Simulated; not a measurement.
## 4 guesses for TiTeSe and where they end

All numbers below come from DFT PBE, scalar-relativistic, plane waves, PAW. Settings: cutoff 420 eV, Γ-centred meshes spaced at most about 0.3 Å⁻¹, and about 0.25 Å⁻¹ or finer for metals (2π included), Gaussian smearing. Collinear spin in cells that started with moments and kept them past the coarse steps, no spin elsewhere.

Each guess was relaxed in cell and atoms at zero pressure, within the symmetry of its start. Temperature and zero-point effects are left out. Coordination counts Se or Te atoms around Ti (for each partner element, those within 1.25 times its shortest distance or 1.15 times the sum of covalent radii, where it is the nearest in units of that sum or under 1.3; a plus sign parts groups by distance over the sum of covalent radii).

```tsv
guess	made from	start group	V start (Å³/atom)	end group	V end (Å³/atom)	coordination at the end	gap on mesh (eV)	largest moment (μB)	E over the lowest end (meV/atom)
1	random cell	Amm2	25.7	P4/mmm	25.7	Ti 6	0	-	389
2	random cell	I4/mmm	25.6	I4/mmm	49.6	Ti 1+4	0.41	-	422
3	a Materials Project cell	P3m1	26.0	P3m1	26.7	Ti 6	0	-	0
4	random cell	P6/mmm	26.4	?	?	?	?	?	?
```

Guess 4 as it starts:

```
CELL_PARAMETERS angstrom
4.39587 0.00000 0.00000
-2.19793 3.80693 0.00000
0.00000 0.00000 9.48305
ATOMIC_POSITIONS crystal
Ti 0.33333 0.66667 0.50000
Ti 0.66667 0.33333 0.50000
Te 0.00000 0.00000 0.26785
Te 0.00000 0.00000 0.73215
Se 0.00000 0.00000 0.10665
Se 0.00000 0.00000 0.89335
```

Q: Fill in the missing row: what does this guess relax into, and where does it rank?

A: It ends in space group P6/mmm (No. 191), with a = 4.270 Å, c = 13.364 Å, 35.2 Å³/atom and no gap; its coordination is Ti 6, with moments up to 0.9 μB. It lies 0.95 eV/atom over the lowest end, above guess 2 and so the highest of the set. Counting Se or Te atoms around Ti, this end and the lowest (guess 3) both have Ti 6. This end holds Se–Se pairs (shortest 2.20 Å); in the lowest (guess 3) the shortest Se–Se distance is 3.65 Å.

```cif
data_structure
_symmetry_space_group_name_H-M 'P6/mmm'
_symmetry_Int_Tables_number 191
_cell_length_a 4.2702
_cell_length_b 4.2702
_cell_length_c 13.3638
_cell_angle_alpha 90.000
_cell_angle_beta 90.000
_cell_angle_gamma 120.000
_cell_volume 211.03
loop_
_atom_site_label
_atom_site_type_symbol
_atom_site_symmetry_multiplicity
_atom_site_Wyckoff_symbol
_atom_site_fract_x
_atom_site_fract_y
_atom_site_fract_z
_atom_site_occupancy
Ti1 Ti 2 d 0.33333 0.66667 0.50000 1
Te1 Te 2 e 0.00000 0.00000 0.36966 1
Se1 Se 2 e 0.00000 0.00000 0.08217 1
```

The zero of energy is the elements' standard structures at the same level; no fitted shifts are applied.

Q: Is the lowest end bound against the elements?

A: Yes: its formation energy is −0.93 eV/atom. A negative formation energy is needed for stability but isn't enough: competing phases decide.

Weakly bound directions are ill-defined at this level, which has no dispersion term (P3m1, I4/mmm, P6/mmm), and this can change margins and order among such cells. These runs have no spin–orbit coupling, which can matter for Te. Kohn–Sham gaps at this level usually fall short of measured ones. The missing spin–orbit coupling can work the other way here. The reference forms of Se and Te are held partly by dispersion forces, which this level lacks. Another magnetic order may lie lower. Cells relaxed within their symmetry can be saddle points. Some structure types and database cells were kept out of the candidates from the start, so a known form may be missing.

Time and hardware: 4 of the runs behind this (PBE cell relaxation; inputs of 3 to 6 atoms) needed 69 s to 13 min of wall time each, on one thread of Arm Neoverse V1. Launch command: `dft run input.yaml --threads 1 --pin off --max-ram 2560MiB --backend cpu --events-out ev --progress --plain --runs-dir out`. The hosts were shared with other jobs. The program was a development build.
